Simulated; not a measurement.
Input and command of a calculation (plane waves; scalar-relativistic PAW potentials unless the input names others):

```yaml
crystal:
  lattice:
    - [4.0583734766, 0.0, 0.0]
    - [0.0, 4.0583734766, 0.0]
    - [0.0, 0.0, 24.7394068117]
  atoms:
    - { symbol: Sn, position: [0.0, 0.0, 0.3435813989] }
    - { symbol: S, position: [0.5, 0.5, 0.3435813989] }
    - { symbol: Sn, position: [0.5, 0.5, 0.4552091394] }
    - { symbol: S, position: [0.0, 0.0, 0.4556306165] }
    - { symbol: Sn, position: [0.0, 0.0, 0.5676312442] }
    - { symbol: S, position: [0.5, 0.5, 0.5659907847] }
    - { symbol: Cl, position: [0.0, 0.0, 0.6654508896], spin: 1.0 }
basis:
  ecutwfc: "50 eV"
kpoints:
  mp_grid: { grid: [7, 7, 1] }
hamiltonian:
  xc: pbesol
scf:
  occupations: { method: gaussian, width: 0.05 }
  max_iter: 75
output:
  forces: true
  eigenvalues: true
magnetization:
  spin_polarized: true
relax:
  adjacent_minimum: "off"
  f_tol: 0.03
  max_steps: 70
  constraints: [{ sites: [0, 1] }]
efield:
  axis: 3
  dipole_correction: true
  ramp_width: 0.04
```

```bash
dft run input.yaml --threads 2 --pin off --max-ram 5120MiB --backend cpu --events-out ev --progress --plain --runs-dir out
```

Abridged log:
```
Basis set: ecut = 50 eV, 353 PW (Γ), exchange–correlation on 20×20×120 points (8 copies of the dense FFT grid, shifted against one another)
Bands: 41, of which v1, the nominal top of the filled ones, is band 34 counted from 1 (33 counted from 0)
Symmetry: 8 space group operations
k-points: 10 of 49
SCF iter   1: F=—  HF=-20699.989351 eV  |F-HF|=—  |Δ(HF+E_count)|=         —  Δρ=3.12e-1 (↑3.12e-1 ↓3.11e-1) dr2=2.77e3  dr2_m=2.42e-1  M=0.269 μB ∫|m|=0.281 μB  β_m=0.30  ethr=3.10e-3  p=-0.004 e·Å  D=-1.79e-3 V/Å  ΔV_dip=0.04 eV  dr2_dipole=2.33e1  V_vac-E_F(+/−)=-1.90/-1.94 eV  ⟨swp⟩=11.5  Hψ=5210  notcnv=0
efield: sawtooth ramp at fractional position 0.9845 (placed from the atoms, in the widest stretch of the axis that holds none; the zero of the levels goes with the place), width 0.0400; the density the first Hamiltonian is built on has a dipole p = -0.004 e·Å; the dipole correction subtracts the counter field D = -1.79e-3 V/Å, which shifts the + side's vacuum level by +0.04 eV against the − side's; the planar-averaged density in the ramp window peaks in size at 5.1e-4 e/Å³
spin=Collinear: LDOS preconditioning applied to the charge; magnetization (m = ρ↑ − ρ↓) channel mixes plain (no charge-response kernel on spin).
SCF iter   2: F=—  HF=-20138.772339 eV  |F-HF|=—  |Δ(HF+E_count)|=    5.61e2  Δρ=1.86e-1 (↑1.86e-1 ↓1.85e-1) dr2=7.42e2  dr2_m=1.18e-1  M=0.240 μB ∫|m|=0.248 μB  β_m=0.30  ethr=3.10e-3  p=0.020 e·Å  D=8.80e-3 V/Å  ΔV_dip=-0.22 eV  dr2_dipole=1.93e1  V_vac-E_F(+/−)=-0.09/0.00 eV  ⟨swp⟩=9.7  Hψ=5495  notcnv=0  defer=35  κ⁻¹=1.0e0(r=1)
SCF iter   3: F=—  HF=-19935.796878 eV  |F-HF|=—  |Δ(HF+E_count)|=    2.03e2  Δρ=5.38e-2 (↑5.38e-2 ↓5.36e-2) dr2=8.83e1  dr2_m=5.23e-2  M=0.057 μB ∫|m|=0.081 μB  β_m=0.30  ethr=3.10e-3  p=0.070 e·Å  D=3.11e-2 V/Å  ΔV_dip=-0.77 eV  dr2_dipole=1.24e1  V_vac-E_F(+/−)=1.21/1.73 eV  ⟨swp⟩=9.8  Hψ=5674  notcnv=0  defer=22  κ⁻¹=6.5e-2(r=2)
SCF iter   4: F=—  HF=-19918.302088 eV  |F-HF|=—  |Δ(HF+E_count)|=    1.75e1  Δρ=2.08e-2 (↑2.05e-2 ↓2.08e-2) dr2=1.95e1  dr2_m=2.42e-2  M=0.053 μB ∫|m|=0.061 μB  β_m=0.30  ethr=3.10e-3  p=0.096 e·Å  D=4.27e-2 V/Å  ΔV_dip=-1.06 eV  dr2_dipole=3.19e0  V_vac-E_F(+/−)=1.63/2.45 eV  ⟨swp⟩=5.8  Hψ=2538  notcnv=0  defer=25  κ⁻¹=6.9e-3(r=3)
SCF iter   5: F=—  HF=-19914.621715 eV  |F-HF|=—  |Δ(HF+E_count)|=    3.68e0  Δρ=1.42e-2 (↑1.39e-2 ↓1.42e-2) dr2=9.43e0  dr2_m=1.12e-2  M=0.042 μB ∫|m|=0.056 μB  β_m=0.30  ethr=3.10e-3  p=0.073 e·Å  D=3.25e-2 V/Å  ΔV_dip=-0.80 eV  dr2_dipole=3.07e-1  V_vac-E_F(+/−)=2.19/2.84 eV  ⟨swp⟩=5.4  Hψ=2461  notcnv=0  defer=26  κ⁻¹=2.3e-4(r=4)
SCF iter   6: F=—  HF=-19914.245337 eV  |F-HF|=—  |Δ(HF+E_count)|=   3.76e-1  Δρ=8.47e-3 (↑8.35e-3 ↓8.47e-3) dr2=5.15e0  dr2_m=5.74e-3  M=0.024 μB ∫|m|=0.043 μB  β_m=0.34  ethr=3.10e-3  p=0.045 e·Å  D=1.99e-2 V/Å  ΔV_dip=-0.49 eV  dr2_dipole=5.75e-2  V_vac-E_F(+/−)=1.98/2.33 eV  ⟨swp⟩=2.7  Hψ=1570  notcnv=0  defer=25
Mixer restart at iter 6: flushing history
spin-set hold released at iteration 6 (site moments contracting): the magnetisation degrees of freedom join the quasi-Newton model from the next iteration; the mixer history was flushed
SCF iter   7: F=—  HF=-19913.630653 eV  |F-HF|=—  |Δ(HF+E_count)|=   6.15e-1  Δρ=6.40e-3 (↑6.40e-3 ↓6.40e-3) dr2=3.09e0  dr2_m=2.68e-3  M=0.021 μB ∫|m|=0.038 μB  β_m=0.65  ethr=3.10e-3  p=0.011 e·Å  D=5.09e-3 V/Å  ΔV_dip=-0.13 eV  dr2_dipole=1.23e-1  V_vac-E_F(+/−)=3.50/3.53 eV  ⟨swp⟩=2.2  Hψ=1049  notcnv=0  defer=25
density mixer auto → msr1: a metal under ldos (density of states about μ 1.59 of a free-electron gas's, 58 screened modes)
SCF iter   8: F=—  HF=-19913.173787 eV  |F-HF|=—  |Δ(HF+E_count)|=   4.57e-1  Δρ=1.59e-3 (↑1.59e-3 ↓1.57e-3) dr2=4.38e-1  dr2_m=7.19e-6  M=0.006 μB ∫|m|=0.019 μB  β_m=0.82  ethr=3.10e-3  p=-0.035 e·Å  D=-1.56e-2 V/Å  ΔV_dip=0.39 eV  dr2_dipole=2.24e-1  V_vac-E_F(+/−)=7.63/7.26 eV  ⟨swp⟩=3.8  Hψ=1431  notcnv=0  defer=26
SCF iter   9: F=—  HF=-19913.177210 eV  |F-HF|=—  |Δ(HF+E_count)|=   3.42e-3  Δρ=8.39e-4 (↑8.39e-4 ↓8.14e-4) dr2=1.88e-1  dr2_m=2.38e-6  M=0.001 μB ∫|m|=0.013 μB  β_m=0.74  ethr=6.53e-4  p=0.019 e·Å  D=8.47e-3 V/Å  ΔV_dip=-0.21 eV  dr2_dipole=6.30e-2  V_vac-E_F(+/−)=8.52/8.75 eV  ⟨swp⟩=3.9  Hψ=1379  notcnv=0  defer=28
SCF iter  10: F=—  HF=-19913.179569 eV  |F-HF|=—  |Δ(HF+E_count)|=   2.36e-3  Δρ=2.73e-4 (↑2.73e-4 ↓2.58e-4) dr2=1.37e-2  dr2_m=8.80e-7  M=0.002 μB ∫|m|=0.011 μB  β_m=0.87  ethr=2.80e-4  p=0.024 e·Å  D=1.05e-2 V/Å  ΔV_dip=-0.26 eV  dr2_dipole=3.71e-3  V_vac-E_F(+/−)=8.47/8.75 eV  ⟨swp⟩=1.9  Hψ=932  notcnv=0  defer=29
SCF iter  11: F=—  HF=-19913.180109 eV  |F-HF|=—  |Δ(HF+E_count)|=   5.40e-4  Δρ=1.18e-4 (↑1.18e-4 ↓1.14e-4) dr2=2.79e-3  dr2_m=2.47e-7  M=0.002 μB ∫|m|=0.008 μB  β_m=0.83  ethr=2.05e-5  p=0.035 e·Å  D=1.54e-2 V/Å  ΔV_dip=-0.38 eV  dr2_dipole=4.48e-4  V_vac-E_F(+/−)=8.46/8.86 eV  ⟨swp⟩=2.4  Hψ=1108  notcnv=0  defer=24
SCF iter  12: F=—  HF=-19913.180021 eV  |F-HF|=—  |Δ(HF+E_count)|=   8.83e-5  Δρ=3.44e-5 (↑3.44e-5 ↓3.32e-5) dr2=2.08e-4  dr2_m=1.01e-7  M=0.003 μB ∫|m|=0.006 μB  β_m=0.87  ethr=4.16e-6  p=0.040 e·Å  D=1.79e-2 V/Å  ΔV_dip=-0.44 eV  dr2_dipole=1.35e-4  V_vac-E_F(+/−)=8.45/8.92 eV  ⟨swp⟩=1.9  Hψ=914  notcnv=0  defer=24
SCF iter  13: F=—  HF=-19913.180025 eV  |F-HF|=—  |Δ(HF+E_count)|=   4.58e-6  Δρ=2.07e-5 (↑2.07e-5 ↓1.84e-5) dr2=1.08e-4  dr2_m=6.81e-8  M=0.003 μB ∫|m|=0.005 μB  β_m=0.81  ethr=3.11e-7  p=0.043 e·Å  D=1.90e-2 V/Å  ΔV_dip=-0.47 eV  dr2_dipole=4.83e-5  V_vac-E_F(+/−)=8.44/8.94 eV  ⟨swp⟩=2.6  Hψ=1174  notcnv=0  defer=24
SCF iter  14: F=—  HF=-19913.180021 eV  |F-HF|=—  |Δ(HF+E_count)|=   3.79e-6  Δρ=5.04e-6 (↑4.50e-6 ↓5.04e-6) dr2=1.73e-6  dr2_m=3.50e-8  M=0.002 μB ∫|m|=0.004 μB  β_m=0.78  ethr=3.36e-8  p=0.044 e·Å  D=1.95e-2 V/Å  ΔV_dip=-0.48 eV  dr2_dipole=2.84e-7  V_vac-E_F(+/−)=8.43/8.95 eV  ⟨swp⟩=24.0  Hψ=4552  notcnv=0
SCF iter  15: F=—  HF=-19913.180021 eV  |F-HF|=—  |Δ(HF+E_count)|=   1.16e-7  Δρ=3.25e-6 (↑3.25e-6 ↓2.54e-6) dr2=2.28e-7  dr2_m=2.27e-8  M=0.002 μB ∫|m|=0.003 μB  β_m=0.89  ethr=2.59e-9  p=0.044 e·Å  D=1.96e-2 V/Å  ΔV_dip=-0.48 eV  dr2_dipole=4.01e-8  V_vac-E_F(+/−)=8.43/8.95 eV  ⟨swp⟩=2.0  Hψ=1559  notcnv=0
SCF iter  16: F=-19913.180021 eV  HF=-19913.180021 eV  |F-HF|=5.77e-9  |Δ(HF+E_count)|=   5.77e-8  Δρ=2.03e-6 (↑2.03e-6 ↓1.74e-6) dr2=9.26e-9  dr2_m=1.23e-8  M=0.002 μB ∫|m|=0.003 μB  ethr=3.40e-10  p=0.044 e·Å  D=1.96e-2 V/Å  ΔV_dip=-0.49 eV  dr2_dipole=5.07e-10  V_vac-E_F(+/−)=8.44/8.95 eV  ⟨swp⟩=2.0  Hψ=1558  notcnv=0
Error: refused after 16 iterations: one_centre_occupation = 2.30e0 (threshold 2.00e0); read on the Sn atom at site 2 (counted from 0), in its partial waves of l = 1. The loop had accepted its state. The figure is how many electrons the atom's PAW partial-wave expansion lays in one spin orbital inside its sphere. Of a state that the partial waves describe, at an atom whose sphere does not reach far into another's, it is at most what a level can hold: about one, and more with the corrected tetrahedra; the threshold leaves room over one. Most likely the run has filled a ghost state, a level that  ...
```

Q: What should be changed?

A: The fault is a cutoff far too low (basis.ecutwfc: 420 → "50 eV", the first being the value of the sound run). Setting it back cures it. The log, from which this was withheld above, says: «Warning: basis.ecutwfc = 50 eV is below the records' recommended 420 eV, and the density's cutoff is lower with it unless basis.ecutrho_ratio is high enough to keep the records' density cutoff: compare with a run at a higher cutoff» «WARN: efield: at this solve's end the planar-averaged density reaches 5.65e-4 e/Å³ inside the ramp window [0.9441, 0.0649] (bound 1e-5 e/Å³); the window's nearer edge stands 6.89 Å from this solve's nearest atom along the axis. Its work functions, free energy, forces, stress, dipole, levels and responses can be off …» The SCF loop closed, but the program refused the state that it reached. A reference run from the same start on usual settings converged, and the end of its own relaxation has largest force 0.049 eV/Å, no gap on the mesh.

Time: 2.5 s on 2 threads of Arm Neoverse V2 (shared host), peak memory 0.27 GiB.